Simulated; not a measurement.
Crystal: BW2.

```
W B
1.0
    -2.78400    2.78400    2.37200
     2.78400   -2.78400    2.37200
     2.78400    2.78400   -2.37200
W B
4 2
Direct
  0.83080 0.66920 0.50000
  0.33080 0.83080 0.16160
  0.16920 0.33080 0.50000
  0.66920 0.16920 0.83840
  0.75000 0.75000 0.00000
  0.25000 0.25000 0.00000
```

Base run:

- Program: an electronic-structure code
- Functional: PBEsol
- Potentials or basis: built-in PAW
- Cutoff: 420 eV (not typed: the program's choice for these potentials)
- k mesh: 5 × 5 × 5
- Occupations: fermi-dirac, width 0.05 eV
- Spin: no spin polarisation

Its results: band gap on the k mesh none (metal or under the smearing width); pressure -3.4 GPa; largest force 0.156 eV/Å.

After a change of settings the same cell gave: band gap on the k mesh none (metal or under the smearing width); pressure 0.2 GPa; largest force 0.138 eV/Å. Which change was it?
A. functional from PBEsol to revPBE
B. functional from PBEsol to RPBE
C. functional from PBEsol to BLYP
D. functional from PBEsol to r2SCAN; cutoff from 420 eV (not typed: the program's choice for these potentials) to 500 eV (not typed: the program's choice for these potentials)

D.

Caveats: spin-orbit coupling is left out, which moves the levels of the heavy elements; the PAW data sets come from PBE, with cores solved anew for the run's functional, which leaves a small shift of forces and pressure.

Runs at the PBE level aren't shown here.

Timing: 6 timed runs behind this (inputs of 6 atoms) needed 12 to 25 s of wall time each (median 16 s), on 2 threads of Arm Neoverse N1. Among them: PBEsol band structure, 12 s; RPBE band structure, 12 s; BLYP band structure, 12 s; revPBE band structure, 19 s; r2SCAN band structure, 25 s. This isn't a like-for-like benchmark. The hosts were shared with other jobs. The program was a development build.
